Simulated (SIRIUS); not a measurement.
# NbB2 (P6/mmm) in SIRIUS: convergence with k mesh, part 2 of 3

SIRIUS 7.12.0.

### 4 With k mesh 4 × 4 × 3

File sirius.json:

```json
{
  "control": {
    "processing_unit": "cpu",
    "std_evp_solver_name": "lapack",
    "gen_evp_solver_name": "lapack",
    "verbosity": 2,
    "print_forces": true,
    "ortho_rf": true,
    "use_second_variation": true,
    "rmt_max": 3.0,
    "num_bands_to_print": 22,
    "save_wf": true
  },
  "parameters": {
    "electronic_structure_method": "full_potential_lapwlo",
    "xc_functionals": ["XC_GGA_X_PBE", "XC_GGA_C_PBE"],
    "core_relativity": "dirac",
    "valence_relativity": "iora",
    "num_fv_states": 22,
    "smearing": "fermi_dirac",
    "smearing_width": 0.0018374661,
    "pw_cutoff": 20,
    "gk_cutoff": 3.94,
    "lmax_apw": 11,
    "lmax_rho": 8,
    "lmax_pot": 8,
    "num_mag_dims": 0,
    "auto_rmt": 0,
    "ngridk": [4, 4, 3],
    "shiftk": [0, 0, 0],
    "num_dft_iter": 80,
    "energy_tol": 1e-07,
    "density_tol": 1e-05,
    "use_symmetry": true
  },
  "settings": {"tol_ne": 1e-10},
  "iterative_solver": {"type": "exact"},
  "mixer": {"type": "anderson", "beta": 0.5, "max_history": 8},
  "unit_cell": {
    "lattice_vectors": [[5.8316948206, 0.0, 0.0], [-2.9158474103, 5.0503958618, 0.0], [0.0, 0.0, 6.247434568]],
    "atom_types": ["B", "Nb"],
    "atom_files": {"B": "B.json", "Nb": "Nb.json"},
    "atoms": {"B": [[0.6666666667, 0.3333333333, 0.5], [0.3333333333, 0.6666666667, 0.5]], "Nb": [[0.0, 0.0, 0.0]]}
  }
}
```

File B.json:

```json
{
  "name": "boron",
  "symbol": "B",
  "number": 5,
  "mass": 10.811,
  "rmin": 1e-06,
  "rmt": 1.65,
  "nrmt": 800,
  "rinf": 17.81,
  "core": "",
  "valence": [
    {"basis": [{"enu": 0.34, "dme": 0, "n": 0, "auto": 0}, {"enu": 0.34, "dme": 1, "n": 0, "auto": 0}]},
    {"l": 0, "n": 1, "basis": [{"enu": 0.3859, "dme": 0, "n": 0, "auto": 0}]},
    {"l": 1, "n": 2, "basis": [{"enu": 0.44, "dme": 0, "n": 0, "auto": 0}]},
    {"l": 2, "n": 3, "basis": [{"enu": 0.44, "dme": 0, "n": 0, "auto": 0}]},
    {"l": 3, "n": 4, "basis": [{"enu": 0.44, "dme": 0, "n": 0, "auto": 0}]}
  ],
  "lo": [
    {
      "l": 0,
      "basis": [{"enu": 0.3859, "dme": 0, "n": 0, "auto": 0}, {"enu": 0.3859, "dme": 1, "n": 0, "auto": 0}]
    },
    {
      "l": 0,
      "basis": [{"enu": 0.3859, "dme": 1, "n": 0, "auto": 0}, {"enu": 0.3859, "dme": 2, "n": 0, "auto": 0}]
    },
    {
      "l": 0,
      "basis": [{"enu": -5.9864, "dme": 0, "n": 1, "auto": 1}, {"enu": -5.9864, "dme": 1, "n": 1, "auto": 1}]
    },
    {
      "l": 0,
      "basis": [{"enu": 0.3859, "dme": 0, "n": 0, "auto": 0}, {"enu": 4.7936, "dme": 0, "n": 0, "auto": 0}]
    },
    {"l": 1, "basis": [{"enu": 0.44, "dme": 0, "n": 0, "auto": 0}, {"enu": 0.44, "dme": 1, "n": 0, "auto": 0}]},
    {"l": 1, "basis": [{"enu": 0.44, "dme": 1, "n": 0, "auto": 0}, {"enu": 0.44, "dme": 2, "n": 0, "auto": 0}]},
    {"l": 1, "basis": [{"enu": 0.44, "dme": 0, "n": 0, "auto": 0}, {"enu": 5.5089, "dme": 0, "n": 0, "auto": 0}]},
    {"l": 2, "basis": [{"enu": 0.44, "dme": 0, "n": 0, "auto": 0}, {"enu": 0.44, "dme": 1, "n": 0, "auto": 0}]},
    {"l": 2, "basis": [{"enu": 0.44, "dme": 1, "n": 0, "auto": 0}, {"enu": 0.44, "dme": 2, "n": 0, "auto": 0}]},
    {"l": 2, "basis": [{"enu": 0.44, "dme": 0, "n": 0, "auto": 0}, {"enu": 6.17, "dme": 0, "n": 0, "auto": 0}]},
    {"l": 3, "basis": [{"enu": 0.44, "dme": 0, "n": 0, "auto": 0}, {"enu": 0.44, "dme": 1, "n": 0, "auto": 0}]}
  ],
  "free_atom": [... radial grid and density of the free atom, the start of the SCF ...]
}
```

File Nb.json:

```json
{
  "name": "niobium",
  "symbol": "Nb",
  "number": 41,
  "mass": 92.90638,
  "rmin": 1e-06,
  "rmt": 2.41,
  "nrmt": 800,
  "rinf": 17.91,
  "core": "1s2s2p3s3p3d",
  "valence": [
    {"basis": [{"enu": 0.34, "dme": 0, "n": 0, "auto": 0}, {"enu": 0.34, "dme": 1, "n": 0, "auto": 0}]},
    {"l": 0, "n": 1, "basis": [{"enu": 0.44, "dme": 0, "n": 0, "auto": 0}]},
    {"l": 1, "n": 2, "basis": [{"enu": 0.44, "dme": 0, "n": 0, "auto": 0}]},
    {"l": 2, "n": 3, "basis": [{"enu": 0.44, "dme": 0, "n": 0, "auto": 0}]},
    {"l": 3, "n": 4, "basis": [{"enu": 0.44, "dme": 0, "n": 0, "auto": 0}]}
  ],
  "lo": [
    {"l": 0, "basis": [{"enu": 0.44, "dme": 0, "n": 0, "auto": 0}, {"enu": 0.44, "dme": 1, "n": 0, "auto": 0}]},
    {
      "l": 0,
      "basis": [{"enu": -1.5846, "dme": 0, "n": 4, "auto": 1}, {"enu": -1.5846, "dme": 1, "n": 4, "auto": 1}]
    },
    {
      "l": 0,
      "basis": [{"enu": -1.5846, "dme": 1, "n": 4, "auto": 1}, {"enu": 0.44, "dme": 0, "n": 0, "auto": 0}]
    },
    {"l": 0, "basis": [{"enu": 0.44, "dme": 0, "n": 0, "auto": 0}, {"enu": 3.1948, "dme": 0, "n": 0, "auto": 0}]},
    {"l": 1, "basis": [{"enu": 0.44, "dme": 0, "n": 0, "auto": 0}, {"enu": 0.44, "dme": 1, "n": 0, "auto": 0}]},
    {
      "l": 1,
      "basis": [{"enu": -0.7122, "dme": 0, "n": 4, "auto": 1}, {"enu": -0.7122, "dme": 1, "n": 4, "auto": 1}]
    },
    {
      "l": 1,
      "basis": [{"enu": -0.7122, "dme": 1, "n": 4, "auto": 1}, {"enu": 0.44, "dme": 0, "n": 0, "auto": 0}]
    },
    {"l": 1, "basis": [{"enu": 0.44, "dme": 0, "n": 0, "auto": 0}, {"enu": 3.608, "dme": 0, "n": 0, "auto": 0}]},
    {"l": 2, "basis": [{"enu": 0.44, "dme": 0, "n": 0, "auto": 0}, {"enu": 0.44, "dme": 1, "n": 0, "auto": 0}]},
    {"l": 2, "basis": [{"enu": 0.44, "dme": 1, "n": 0, "auto": 0}, {"enu": 0.44, "dme": 2, "n": 0, "auto": 0}]},
    {"l": 2, "basis": [{"enu": 0.44, "dme": 0, "n": 0, "auto": 0}, {"enu": 3.1259, "dme": 0, "n": 0, "auto": 0}]},
    {"l": 3, "basis": [{"enu": 0.44, "dme": 0, "n": 0, "auto": 0}, {"enu": 0.44, "dme": 1, "n": 0, "auto": 0}]},
    {"l": 3, "basis": [{"enu": 0.44, "dme": 0, "n": 0, "auto": 0}, {"enu": 3.4358, "dme": 0, "n": 0, "auto": 0}]}
  ],
  "free_atom": [... radial grid and density of the free atom, the start of the SCF ...]
}
```

File sirius_start.json:

```json
{
  "control": {
    "processing_unit": "cpu",
    "std_evp_solver_name": "lapack",
    "gen_evp_solver_name": "lapack",
    "verbosity": 1,
    "print_forces": false,
    "ortho_rf": true,
    "use_second_variation": true,
    "rmt_max": 3.0,
    "num_bands_to_print": 22,
    "save_wf": false
  },
  "parameters": {
    "electronic_structure_method": "full_potential_lapwlo",
    "xc_functionals": ["XC_LDA_X", "XC_LDA_C_PW"],
    "core_relativity": "dirac",
    "valence_relativity": "iora",
    "num_fv_states": 22,
    "smearing": "fermi_dirac",
    "smearing_width": 0.0055123983,
    "pw_cutoff": 20,
    "gk_cutoff": 3.15,
    "lmax_apw": 11,
    "lmax_rho": 8,
    "lmax_pot": 8,
    "num_mag_dims": 0,
    "auto_rmt": 0,
    "ngridk": [2, 2, 1],
    "shiftk": [0, 0, 0],
    "num_dft_iter": 30,
    "energy_tol": 0.01,
    "density_tol": 0.05,
    "use_symmetry": true
  },
  "settings": {"tol_ne": 1e-10},
  "iterative_solver": {"type": "exact"},
  "mixer": {"type": "anderson", "beta": 0.5, "max_history": 8},
  "unit_cell": {
    "lattice_vectors": [[5.8316948206, 0.0, 0.0], [-2.9158474103, 5.0503958618, 0.0], [0.0, 0.0, 6.247434568]],
    "atom_types": ["B", "Nb"],
    "atom_files": {"B": "B.json", "Nb": "Nb.json"},
    "atoms": {"B": [[0.6666666667, 0.3333333333, 0.5], [0.3333333333, 0.6666666667, 0.5]], "Nb": [[0.0, 0.0, 0.0]]}
  }
}
```

On the command line:

```
> OMP_NUM_THREADS=1 sirius.scf --input=sirius_start.json --output=start.json
> OMP_NUM_THREADS=1 sirius.scf --input=sirius.json --output=output.json --task=1
```

Run time: 43 s. Hardware: 1 thread of Arm Neoverse V1, shared host; peak memory 0.39 GiB.

Results:

| Item | Value |
| --- | --- |
| Free energy | -105314.7672 eV |
| Band gap on the k mesh | none (metal or under the smearing width) |
| All electrons inside the program's atomic spheres | Nb 38.91; B 3.75 (radii B 1.65, Nb 2.41 bohr) |

### 5 With k mesh 6 × 6 × 5

sirius.json, as its differences from that of step 4:

```diff
@@ -28,3 +28,3 @@
     "auto_rmt": 0,
-    "ngridk": [4, 4, 3],
+    "ngridk": [6, 6, 5],
     "shiftk": [0, 0, 0],
```

File B.json:

```json
{
  "name": "boron",
  "symbol": "B",
  "number": 5,
  "mass": 10.811,
  "rmin": 1e-06,
  "rmt": 1.65,
  "nrmt": 800,
  "rinf": 17.81,
  "core": "",
  "valence": [
    {"basis": [{"enu": 0.31, "dme": 0, "n": 0, "auto": 0}, {"enu": 0.31, "dme": 1, "n": 0, "auto": 0}]},
    {"l": 0, "n": 1, "basis": [{"enu": 0.3559, "dme": 0, "n": 0, "auto": 0}]},
    {"l": 1, "n": 2, "basis": [{"enu": 0.41, "dme": 0, "n": 0, "auto": 0}]},
    {"l": 2, "n": 3, "basis": [{"enu": 0.41, "dme": 0, "n": 0, "auto": 0}]},
    {"l": 3, "n": 4, "basis": [{"enu": 0.41, "dme": 0, "n": 0, "auto": 0}]}
  ],
  "lo": [
    {
      "l": 0,
      "basis": [{"enu": 0.3559, "dme": 0, "n": 0, "auto": 0}, {"enu": 0.3559, "dme": 1, "n": 0, "auto": 0}]
    },
    {
      "l": 0,
      "basis": [{"enu": 0.3559, "dme": 1, "n": 0, "auto": 0}, {"enu": 0.3559, "dme": 2, "n": 0, "auto": 0}]
    },
    {
      "l": 0,
      "basis": [{"enu": -6.0164, "dme": 0, "n": 1, "auto": 1}, {"enu": -6.0164, "dme": 1, "n": 1, "auto": 1}]
    },
    {
      "l": 0,
      "basis": [{"enu": 0.3559, "dme": 0, "n": 0, "auto": 0}, {"enu": 4.7636, "dme": 0, "n": 0, "auto": 0}]
    },
    {"l": 1, "basis": [{"enu": 0.41, "dme": 0, "n": 0, "auto": 0}, {"enu": 0.41, "dme": 1, "n": 0, "auto": 0}]},
    {"l": 1, "basis": [{"enu": 0.41, "dme": 1, "n": 0, "auto": 0}, {"enu": 0.41, "dme": 2, "n": 0, "auto": 0}]},
    {"l": 1, "basis": [{"enu": 0.41, "dme": 0, "n": 0, "auto": 0}, {"enu": 5.4789, "dme": 0, "n": 0, "auto": 0}]},
    {"l": 2, "basis": [{"enu": 0.41, "dme": 0, "n": 0, "auto": 0}, {"enu": 0.41, "dme": 1, "n": 0, "auto": 0}]},
    {"l": 2, "basis": [{"enu": 0.41, "dme": 1, "n": 0, "auto": 0}, {"enu": 0.41, "dme": 2, "n": 0, "auto": 0}]},
    {"l": 2, "basis": [{"enu": 0.41, "dme": 0, "n": 0, "auto": 0}, {"enu": 6.14, "dme": 0, "n": 0, "auto": 0}]},
    {"l": 3, "basis": [{"enu": 0.41, "dme": 0, "n": 0, "auto": 0}, {"enu": 0.41, "dme": 1, "n": 0, "auto": 0}]}
  ],
  "free_atom": [... radial grid and density of the free atom, the start of the SCF ...]
}
```

File Nb.json:

```json
{
  "name": "niobium",
  "symbol": "Nb",
  "number": 41,
  "mass": 92.90638,
  "rmin": 1e-06,
  "rmt": 2.41,
  "nrmt": 800,
  "rinf": 17.91,
  "core": "1s2s2p3s3p3d",
  "valence": [
    {"basis": [{"enu": 0.31, "dme": 0, "n": 0, "auto": 0}, {"enu": 0.31, "dme": 1, "n": 0, "auto": 0}]},
    {"l": 0, "n": 1, "basis": [{"enu": 0.41, "dme": 0, "n": 0, "auto": 0}]},
    {"l": 1, "n": 2, "basis": [{"enu": 0.41, "dme": 0, "n": 0, "auto": 0}]},
    {"l": 2, "n": 3, "basis": [{"enu": 0.41, "dme": 0, "n": 0, "auto": 0}]},
    {"l": 3, "n": 4, "basis": [{"enu": 0.41, "dme": 0, "n": 0, "auto": 0}]}
  ],
  "lo": [
    {"l": 0, "basis": [{"enu": 0.41, "dme": 0, "n": 0, "auto": 0}, {"enu": 0.41, "dme": 1, "n": 0, "auto": 0}]},
    {
      "l": 0,
      "basis": [{"enu": -1.6146, "dme": 0, "n": 4, "auto": 1}, {"enu": -1.6146, "dme": 1, "n": 4, "auto": 1}]
    },
    {
      "l": 0,
      "basis": [{"enu": -1.6146, "dme": 1, "n": 4, "auto": 1}, {"enu": 0.41, "dme": 0, "n": 0, "auto": 0}]
    },
    {"l": 0, "basis": [{"enu": 0.41, "dme": 0, "n": 0, "auto": 0}, {"enu": 3.1648, "dme": 0, "n": 0, "auto": 0}]},
    {"l": 1, "basis": [{"enu": 0.41, "dme": 0, "n": 0, "auto": 0}, {"enu": 0.41, "dme": 1, "n": 0, "auto": 0}]},
    {
      "l": 1,
      "basis": [{"enu": -0.7422, "dme": 0, "n": 4, "auto": 1}, {"enu": -0.7422, "dme": 1, "n": 4, "auto": 1}]
    },
    {
      "l": 1,
      "basis": [{"enu": -0.7422, "dme": 1, "n": 4, "auto": 1}, {"enu": 0.41, "dme": 0, "n": 0, "auto": 0}]
    },
    {"l": 1, "basis": [{"enu": 0.41, "dme": 0, "n": 0, "auto": 0}, {"enu": 3.578, "dme": 0, "n": 0, "auto": 0}]},
    {"l": 2, "basis": [{"enu": 0.41, "dme": 0, "n": 0, "auto": 0}, {"enu": 0.41, "dme": 1, "n": 0, "auto": 0}]},
    {"l": 2, "basis": [{"enu": 0.41, "dme": 1, "n": 0, "auto": 0}, {"enu": 0.41, "dme": 2, "n": 0, "auto": 0}]},
    {"l": 2, "basis": [{"enu": 0.41, "dme": 0, "n": 0, "auto": 0}, {"enu": 3.0959, "dme": 0, "n": 0, "auto": 0}]},
    {"l": 3, "basis": [{"enu": 0.41, "dme": 0, "n": 0, "auto": 0}, {"enu": 0.41, "dme": 1, "n": 0, "auto": 0}]},
    {"l": 3, "basis": [{"enu": 0.41, "dme": 0, "n": 0, "auto": 0}, {"enu": 3.4058, "dme": 0, "n": 0, "auto": 0}]}
  ],
  "free_atom": [... radial grid and density of the free atom, the start of the SCF ...]
}
```

sirius_start.json, as its differences from that of step 4:

```diff
@@ -28,3 +28,3 @@
     "auto_rmt": 0,
-    "ngridk": [2, 2, 1],
+    "ngridk": [2, 2, 2],
     "shiftk": [0, 0, 0],
```

On the command line:

```
> OMP_NUM_THREADS=1 sirius.scf --input=sirius_start.json --output=start.json
> OMP_NUM_THREADS=1 sirius.scf --input=sirius.json --output=output.json --task=1
```

Run time: 52 s. Hardware: 1 thread of Arm Neoverse V1, shared host; peak memory 0.43 GiB.

Results:

* Free energy: -105314.9116 eV
* Band gap on the k mesh: none (metal or under the smearing width)
* All electrons inside the program's atomic spheres: Nb 38.91; B 3.75 (radii B 1.65, Nb 2.41 bohr)

### 6 With k mesh 8 × 8 × 6

sirius.json, as its differences from that of step 5:

```diff
@@ -28,3 +28,3 @@
     "auto_rmt": 0,
-    "ngridk": [6, 6, 5],
+    "ngridk": [8, 8, 6],
     "shiftk": [0, 0, 0],
```

File B.json:

```json
{
  "name": "boron",
  "symbol": "B",
  "number": 5,
  "mass": 10.811,
  "rmin": 1e-06,
  "rmt": 1.65,
  "nrmt": 800,
  "rinf": 17.81,
  "core": "",
  "valence": [
    {"basis": [{"enu": 0.32, "dme": 0, "n": 0, "auto": 0}, {"enu": 0.32, "dme": 1, "n": 0, "auto": 0}]},
    {"l": 0, "n": 1, "basis": [{"enu": 0.3659, "dme": 0, "n": 0, "auto": 0}]},
    {"l": 1, "n": 2, "basis": [{"enu": 0.42, "dme": 0, "n": 0, "auto": 0}]},
    {"l": 2, "n": 3, "basis": [{"enu": 0.42, "dme": 0, "n": 0, "auto": 0}]},
    {"l": 3, "n": 4, "basis": [{"enu": 0.42, "dme": 0, "n": 0, "auto": 0}]}
  ],
  "lo": [
    {
      "l": 0,
      "basis": [{"enu": 0.3659, "dme": 0, "n": 0, "auto": 0}, {"enu": 0.3659, "dme": 1, "n": 0, "auto": 0}]
    },
    {
      "l": 0,
      "basis": [{"enu": 0.3659, "dme": 1, "n": 0, "auto": 0}, {"enu": 0.3659, "dme": 2, "n": 0, "auto": 0}]
    },
    {
      "l": 0,
      "basis": [{"enu": -6.0064, "dme": 0, "n": 1, "auto": 1}, {"enu": -6.0064, "dme": 1, "n": 1, "auto": 1}]
    },
    {
      "l": 0,
      "basis": [{"enu": 0.3659, "dme": 0, "n": 0, "auto": 0}, {"enu": 4.7736, "dme": 0, "n": 0, "auto": 0}]
    },
    {"l": 1, "basis": [{"enu": 0.42, "dme": 0, "n": 0, "auto": 0}, {"enu": 0.42, "dme": 1, "n": 0, "auto": 0}]},
    {"l": 1, "basis": [{"enu": 0.42, "dme": 1, "n": 0, "auto": 0}, {"enu": 0.42, "dme": 2, "n": 0, "auto": 0}]},
    {"l": 1, "basis": [{"enu": 0.42, "dme": 0, "n": 0, "auto": 0}, {"enu": 5.4889, "dme": 0, "n": 0, "auto": 0}]},
    {"l": 2, "basis": [{"enu": 0.42, "dme": 0, "n": 0, "auto": 0}, {"enu": 0.42, "dme": 1, "n": 0, "auto": 0}]},
    {"l": 2, "basis": [{"enu": 0.42, "dme": 1, "n": 0, "auto": 0}, {"enu": 0.42, "dme": 2, "n": 0, "auto": 0}]},
    {"l": 2, "basis": [{"enu": 0.42, "dme": 0, "n": 0, "auto": 0}, {"enu": 6.15, "dme": 0, "n": 0, "auto": 0}]},
    {"l": 3, "basis": [{"enu": 0.42, "dme": 0, "n": 0, "auto": 0}, {"enu": 0.42, "dme": 1, "n": 0, "auto": 0}]}
  ],
  "free_atom": [... radial grid and density of the free atom, the start of the SCF ...]
}
```

File Nb.json:

```json
{
  "name": "niobium",
  "symbol": "Nb",
  "number": 41,
  "mass": 92.90638,
  "rmin": 1e-06,
  "rmt": 2.41,
  "nrmt": 800,
  "rinf": 17.91,
  "core": "1s2s2p3s3p3d",
  "valence": [
    {"basis": [{"enu": 0.32, "dme": 0, "n": 0, "auto": 0}, {"enu": 0.32, "dme": 1, "n": 0, "auto": 0}]},
    {"l": 0, "n": 1, "basis": [{"enu": 0.42, "dme": 0, "n": 0, "auto": 0}]},
    {"l": 1, "n": 2, "basis": [{"enu": 0.42, "dme": 0, "n": 0, "auto": 0}]},
    {"l": 2, "n": 3, "basis": [{"enu": 0.42, "dme": 0, "n": 0, "auto": 0}]},
    {"l": 3, "n": 4, "basis": [{"enu": 0.42, "dme": 0, "n": 0, "auto": 0}]}
  ],
  "lo": [
    {"l": 0, "basis": [{"enu": 0.42, "dme": 0, "n": 0, "auto": 0}, {"enu": 0.42, "dme": 1, "n": 0, "auto": 0}]},
    {
      "l": 0,
      "basis": [{"enu": -1.6046, "dme": 0, "n": 4, "auto": 1}, {"enu": -1.6046, "dme": 1, "n": 4, "auto": 1}]
    },
    {
      "l": 0,
      "basis": [{"enu": -1.6046, "dme": 1, "n": 4, "auto": 1}, {"enu": 0.42, "dme": 0, "n": 0, "auto": 0}]
    },
    {"l": 0, "basis": [{"enu": 0.42, "dme": 0, "n": 0, "auto": 0}, {"enu": 3.1748, "dme": 0, "n": 0, "auto": 0}]},
    {"l": 1, "basis": [{"enu": 0.42, "dme": 0, "n": 0, "auto": 0}, {"enu": 0.42, "dme": 1, "n": 0, "auto": 0}]},
    {
      "l": 1,
      "basis": [{"enu": -0.7322, "dme": 0, "n": 4, "auto": 1}, {"enu": -0.7322, "dme": 1, "n": 4, "auto": 1}]
    },
    {
      "l": 1,
      "basis": [{"enu": -0.7322, "dme": 1, "n": 4, "auto": 1}, {"enu": 0.42, "dme": 0, "n": 0, "auto": 0}]
    },
    {"l": 1, "basis": [{"enu": 0.42, "dme": 0, "n": 0, "auto": 0}, {"enu": 3.588, "dme": 0, "n": 0, "auto": 0}]},
    {"l": 2, "basis": [{"enu": 0.42, "dme": 0, "n": 0, "auto": 0}, {"enu": 0.42, "dme": 1, "n": 0, "auto": 0}]},
    {"l": 2, "basis": [{"enu": 0.42, "dme": 1, "n": 0, "auto": 0}, {"enu": 0.42, "dme": 2, "n": 0, "auto": 0}]},
    {"l": 2, "basis": [{"enu": 0.42, "dme": 0, "n": 0, "auto": 0}, {"enu": 3.1059, "dme": 0, "n": 0, "auto": 0}]},
    {"l": 3, "basis": [{"enu": 0.42, "dme": 0, "n": 0, "auto": 0}, {"enu": 0.42, "dme": 1, "n": 0, "auto": 0}]},
    {"l": 3, "basis": [{"enu": 0.42, "dme": 0, "n": 0, "auto": 0}, {"enu": 3.4158, "dme": 0, "n": 0, "auto": 0}]}
  ],
  "free_atom": [... radial grid and density of the free atom, the start of the SCF ...]
}
```

sirius_start.json, as its differences from that of step 5:

```diff
@@ -28,3 +28,3 @@
     "auto_rmt": 0,
-    "ngridk": [2, 2, 2],
+    "ngridk": [3, 3, 2],
     "shiftk": [0, 0, 0],
```

Potentials or basis: all-electron FP-LAPW, apw+lo standard.

On the command line:

```
> OMP_NUM_THREADS=1 sirius.scf --input=sirius_start.json --output=start.json
> OMP_NUM_THREADS=1 sirius.scf --input=sirius.json --output=output.json --task=1
```

Wall time 71 s (1 thread of Arm Neoverse V1, shared host); peak memory 0.48 GiB.

What came out:

```yaml
Free_energy: -105314.9418 eV
Band_gap_on_the_k_mesh: none (metal or under the smearing width)
All_electrons_inside_the_program's_atomic_spheres: Nb 38.91; B 3.75 (radii B 1.65, Nb 2.41 bohr)
```

(Part 2 of 3 ends here.)
